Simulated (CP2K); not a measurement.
# MnRh (Pm-3m) in CP2K: a series of runs

The runs below take MnRh through band structure, with PBEsol, LDA.

Program: CP2K 2026.2. These are calculated values, not measurements. Logs are shortened: lines on timing, memory, paths and dates and some standing lists are left out, and cuts for length are marked.

## (1) The crystal as given

The structure is cubic, space group Pm-3m (No. 221). Conventional cell: a = 3.044 Å, b = 3.044 Å, c = 3.044 Å, α = 90.00°, β = 90.00°, γ = 90.00°. Around Rh (site symmetry m-3m) lie 8 Mn at 2.64 Å. Around Mn (site symmetry m-3m) lie 8 Rh at 2.64 Å.

## (2) Band structure, PBEsol, collinear spin, ferromagnetic start

mnrh_bands.inp reads:

```
&GLOBAL
  PROJECT mnrh_bands
  RUN_TYPE ENERGY_FORCE
  PRINT_LEVEL LOW
&END GLOBAL
&FORCE_EVAL
  METHOD QS
  STRESS_TENSOR ANALYTICAL
  &DFT
    BASIS_SET_FILE_NAME BASIS_MOLOPT_UZH
    BASIS_SET_FILE_NAME BASIS_MOLOPT_UCL
    POTENTIAL_FILE_NAME POTENTIAL_UZH
    UKS T
    MULTIPLICITY 7
    &MGRID
      CUTOFF 500
      REL_CUTOFF 60
      NGRIDS 4
    &END MGRID
    &QS
      METHOD GPW
      EPS_DEFAULT 1.0E-9
    &END QS
    &KPOINTS
      SCHEME MONKHORST-PACK 9 9 9
      GAMMA_CENTERED T
      SYMMETRY T
      SYMMETRY_BACKEND SPGLIB
    &END KPOINTS
    &SCF
      SCF_GUESS ATOMIC
      EPS_SCF 1.0E-6
      MAX_SCF 150
      ADDED_MOS 16 22
      CHOLESKY OFF
      EPS_EIGVAL 1.0E-7
      &DIAGONALIZATION ON
        ALGORITHM STANDARD
      &END DIAGONALIZATION
      &MIXING ON
        METHOD PULAY_MIXING
        ALPHA 0.4
        BETA 1.5
        NBUFFER 6
      &END MIXING
      &SMEAR ON
        METHOD FERMI_DIRAC
        ELECTRONIC_TEMPERATURE [K] 116.045
      &END SMEAR
    &END SCF
    &XC
      &XC_FUNCTIONAL
        &PBE
          PARAMETRIZATION PBESOL
        &END PBE
      &END XC_FUNCTIONAL
    &END XC
    &PRINT
      &KPOINTS ON
      &END KPOINTS
      &MULLIKEN ON
      &END MULLIKEN
      &MO ON
        ENERGIES T
        OCCUPATION_NUMBERS T
        &EACH
          QS_SCF 0
        &END EACH
        ADD_LAST NUMERIC
      &END MO
      &BAND_STRUCTURE
        FILE_NAME bands.bs
        ADDED_MOS 6
        &KPOINT_SET
          UNITS B_VECTOR
          NPOINTS 6
          SPECIAL_POINT GAMMA 0.00000000 0.00000000 0.00000000
          SPECIAL_POINT X 0.00000000 0.50000000 0.00000000
          SPECIAL_POINT M 0.50000000 0.50000000 0.00000000
          SPECIAL_POINT GAMMA 0.00000000 0.00000000 0.00000000
          SPECIAL_POINT R 0.50000000 0.50000000 0.50000000
          SPECIAL_POINT X 0.00000000 0.50000000 0.00000000
        &END KPOINT_SET
        &KPOINT_SET
          UNITS B_VECTOR
          NPOINTS 6
          SPECIAL_POINT M 0.50000000 0.50000000 0.00000000
          SPECIAL_POINT R 0.50000000 0.50000000 0.50000000
        &END KPOINT_SET
      &END BAND_STRUCTURE
    &END PRINT
  &END DFT
  &SUBSYS
    &CELL
      ABC 3.0440000000 3.0440000000 3.0440000000
      ALPHA_BETA_GAMMA 90.0000000000 90.0000000000 90.0000000000
      PERIODIC XYZ
    &END CELL
    &COORD
      SCALED
      Rh  0.5000000000 0.5000000000 0.5000000000
      Mn  0.0000000000 0.0000000000 0.0000000000
    &END COORD
    &KIND Rh
      BASIS_SET TZVP-MOLOPT-PBE-GTH-q17
      POTENTIAL GTH-PBE-q17
      MAGNETIZATION 0.6
    &END KIND
    &KIND Mn
      BASIS_SET TZVP-MOLOPT-SR-GTH-q15
      POTENTIAL GTH-PBE-q15
      POTENTIAL_FILE_NAME GTH_POTENTIALS
      MAGNETIZATION 4.0
    &END KIND
    &PRINT
      &ATOMIC_COORDINATES ON
      &END ATOMIC_COORDINATES
      &CELL ON
      &END CELL
      &SYMMETRY ON
      &END SYMMETRY
    &END PRINT
  &END SUBSYS
  &PRINT
    &FORCES ON
    &END FORCES
    &STRESS_TENSOR ON
    &END STRESS_TENSOR
  &END PRINT
&END FORCE_EVAL
```

Potentials or basis: POTENTIAL_UZH Rh GTH-PBE-q17; GTH_POTENTIALS Mn GTH-PBE-q15; TZVP-MOLOPT-PBE-GTH, TZVP-MOLOPT-SR-GTH basis.

Run with:

```console
$ OMP_NUM_THREADS=1 cp2k.psmp -i mnrh_bands.inp -o mnrh_bands.out
```

mnrh_bands.out:

```text

 CP2K| version string:                                       CP2K version 2026.2
 CP2K| Input file name                                            mnrh_bands.inp

 GLOBAL| Force Environment number                                              1
 GLOBAL| Basis set file name                                    BASIS_MOLOPT_UZH
 GLOBAL| Potential file name                                       POTENTIAL_UZH
 GLOBAL| MM Potential file name                                     MM_POTENTIAL
 GLOBAL| Coordinate file name                                      __STD_INPUT__
 GLOBAL| Method name                                                        CP2K
 GLOBAL| Project name                                                 mnrh_bands
 GLOBAL| Run type                                                   ENERGY_FORCE
 GLOBAL| FFT library                                                       FFTW3
 GLOBAL| Diagonalization library                                       ScaLAPACK
 GLOBAL| Cholesky decomposition library                                ScaLAPACK
 GLOBAL| DGEMM library                                                      BLAS
 GLOBAL| Direct generalized diagonalization requested                          F
 GLOBAL| Matrix multiplication library                                 ScaLAPACK
 GLOBAL| Global print level                                                  LOW
 GLOBAL| Total number of message passing processes                             1
 GLOBAL| Number of threads for this process                                    1
 GLOBAL| CPU model name           Intel(R) Xeon(R) Platinum 8259CL CPU @ 2.50GHz

 CELL| Volume [angstrom^3]:                                            28.205509
 CELL| Vector a [angstrom]:       3.044     0.000     0.000   |a| =     3.044000
 CELL| Vector b [angstrom]:       0.000     3.044     0.000   |b| =     3.044000
 CELL| Vector c [angstrom]:       0.000     0.000     3.044   |c| =     3.044000
 CELL| Angle (b,c), alpha [degree]:                                    90.000000
 CELL| Angle (a,c), beta  [degree]:                                    90.000000
 CELL| Angle (a,b), gamma [degree]:                                    90.000000
 CELL| Numerically orthorhombic:                                             YES
 CELL| Periodicity                                                           XYZ

 CELL_REF| Volume [angstrom^3]:                                        28.205509
 CELL_REF| Vector a [angstrom     3.044     0.000     0.000   |a| =     3.044000
 CELL_REF| Vector b [angstrom     0.000     3.044     0.000   |b| =     3.044000
 CELL_REF| Vector c [angstrom     0.000     0.000     3.044   |c| =     3.044000
 CELL_REF| Angle (b,c), alpha [degree]:                                90.000000
 CELL_REF| Angle (a,c), beta  [degree]:                                90.000000
 CELL_REF| Angle (a,b), gamma [degree]:                                90.000000
 CELL_REF| Numerically orthorhombic:                                         YES
 CELL_REF| Periodicity                                                       XYZ

[... 8 lines left out ...]
 TOTAL NUMBERS AND MAXIMUM NUMBERS

  Total number of            - Atomic kinds:                                   2
                             - Atoms:                                          2
[... 139 lines left out ...]

  Overlap energy of the core charge distribution:               0.00000000000000
  Self energy of the core charge distribution:               -371.24372355808129
  Core Hamiltonian energy:                                     94.43598122015317
  Hartree energy:                                              86.02599037639139
  Exchange-correlation energy:                                -22.63446174963560
  Electronic entropic energy:                                  -0.00003933709086
  Fermi energy:                                                 0.51898170323896

  Total energy:                                              -213.41625304809358
  Total energy (extrapolated to T->0):                       -213.41623337954815

 MO| ALPHA EIGENVALUES AND OCCUPATION NUMBERS FOR K POINT 1
 MO|
 MO|  Index      Eigenvalue [a.u.]        Eigenvalue [eV]             Occupation
 MO|      1              -2.554049             -69.499208               1.000000
 MO|      2              -2.359302             -64.199861               1.000000
 MO|      3              -1.300618             -35.391615               1.000000
 MO|      4              -1.300573             -35.390386               1.000000
 MO|      5              -1.300573             -35.390386               1.000000
 MO|      6              -1.184926             -32.243481               1.000000
[... 564 lines left out ...]
 MO|     34               1.866124              50.779818               0.000000
 MO|     35               1.948646              53.025345               0.000000
 MO| Sum:                                                              14.000000
 MO| E(Fermi):            0.518982 a.u.         14.122210 eV
 MO| Band gap:            0.036979 a.u.          1.006241 eV

 [... the levels of further k-points ...]

  Integrated spin density:                                          4.0986785671
  Integrated absolute spin density:                                 4.1467240320

 !-----------------------------------------------------------------------------!
                     Mulliken Population Analysis

 #  Atom  Element  Kind  Atomic population (alpha,beta) Net charge  Spin moment
       1     Rh       1         8.734132     8.491723    -0.225854     0.242409
       2     Mn       2         9.315208     5.458938     0.225854     3.856270
 # Total charge and spin       18.049339    13.950661     0.000000     4.098679

 !-----------------------------------------------------------------------------!

 KPOINTS| Band Structure Calculation
 KPOINTS| Number of k-point sets                                               2
 KPOINTS| Number of added MOs/bands                                            6
 KPOINTS| Number of k-points in set    1                                      31
 KPOINTS| In units of b-vector [2pi/Bohr]
 KPOINTS| Special point     1       GAMMA     0.000000     0.000000     0.000000
 KPOINTS| Special point     2           X     0.000000     0.500000     0.000000
 KPOINTS| Special point     3           M     0.500000     0.500000     0.000000
 KPOINTS| Special point     4       GAMMA     0.000000     0.000000     0.000000
 KPOINTS| Special point     5           R     0.500000     0.500000     0.500000
 KPOINTS| Special point     6           X     0.000000     0.500000     0.000000
 KPOINTS| Number of k-points in set    2                                       7
 KPOINTS| In units of b-vector [2pi/Bohr]
 KPOINTS| Special point     1           M     0.500000     0.500000     0.000000
 KPOINTS| Special point     2           R     0.500000     0.500000     0.500000

 ENERGY| Total FORCE_EVAL ( QS ) energy [hartree]           -213.416221729134975

 FORCES| Atomic forces [hartree/bohr]
 FORCES|   Atom     x               y               z               |f|
 FORCES|      1 -1.45756031E-10 -1.45904761E-10 -1.44749869E-10   2.51963379E-10
 FORCES|      2  5.11490238E-08  5.11491567E-08  5.11481026E-08   8.85922529E-08
 FORCES| Sum     5.10032677E-08  5.10032519E-08  5.10033528E-08
 FORCES| Total atomic force                                       8.83402910E-08

 STRESS| Analytical stress tensor [bar]
 STRESS|                        x                   y                   z
 STRESS|      x       -8.80735051665E+04   2.22883272328E-02   2.22266395197E-02
 STRESS|      y        2.22883272328E-02  -8.80735053507E+04   2.22424668975E-02
 STRESS|      z        2.22266395197E-02   2.22424668975E-02  -8.80735090859E+04
 STRESS| 1/3 Trace                                            -8.80735065344E+04
 STRESS| Determinant                                          -6.83181130651E+14

 STRESS| Eigenvectors and eigenvalues of the analytical stress tensor [bar]
 STRESS|                        1                   2                   3
 STRESS| Eigenvalues  -8.80735300774E+04  -8.80735275455E+04  -8.80734619801E+04
 STRESS|      x          -0.375596689524     -0.715649922003      0.588873769118
 STRESS|      y          -0.409374431877      0.698159385454      0.587355128545
 STRESS|      z           0.831468400689      0.020461222823      0.555195134179
```

bands.bs:

```text
# Set 1: 6 special points, 31 k-points, 41 bands
#  Special point 1          0.00000000     0.00000000     0.00000000  GAMMA
#  Special point 2          0.00000000     0.50000000     0.00000000  X
#  Special point 3          0.50000000     0.50000000     0.00000000  M
#  Special point 4          0.00000000     0.00000000     0.00000000  GAMMA
#  Special point 5          0.50000000     0.50000000     0.50000000  R
#  Special point 6          0.00000000     0.50000000     0.00000000  X
#  Point 1      Spin 1:     0.00000000     0.00000000     0.00000000       0.03225806
#   Band    Energy [eV]     Occupation
       1   -69.50844087     1.00000000
       2   -64.22104447     1.00000000
       3   -35.36103424     1.00000000
       4   -35.36103423     1.00000000
       5   -35.36103423     1.00000000
       6   -32.14422181     1.00000000
[... 33 lines left out ...]
      40    55.57400963     0.00000000
[... 1418 lines left out ...]
      40    58.88586224     0.00000000
      41    62.71294545     0.00000000
#  Point 18     Spin 1:     0.08333333     0.08333333     0.00000000       0.03225806
#   Band    Energy [eV]     Occupation
       1   -69.50796361     1.00000000
       2   -64.22014952     1.00000000
       3   -35.36423971     1.00000000
       4   -35.36156385     1.00000000
       5   -35.35957486     1.00000000
       6   -32.15444394     1.00000000
[... 12 lines left out ...]
      19    14.41102668     1.00000000
      20    22.00314751     0
```

It took 3.7 min on 1 thread of Intel Xeon Platinum 8259CL at 2.50GHz (Skylake/Cascade Lake), shared host; peak memory 0.51 GiB.

What came out:

- Free energy: -5807.3507 eV
- Pressure: -8.8 GPa
- Net moment: 4.10 μB per cell
- Absolute moment: 4.15 μB per cell
- Site moments: Rh +0.24; Mn +3.86 μB
- Mulliken charges: Rh -0.23; Mn +0.23 e

Caveat: Mulliken charges move with the basis; the potentials were made for another functional, which shifts forces and pressure; the basis of atomic orbitals isn't converged, which shifts pressures, moduli and gaps.

[end of part 1 of 2]
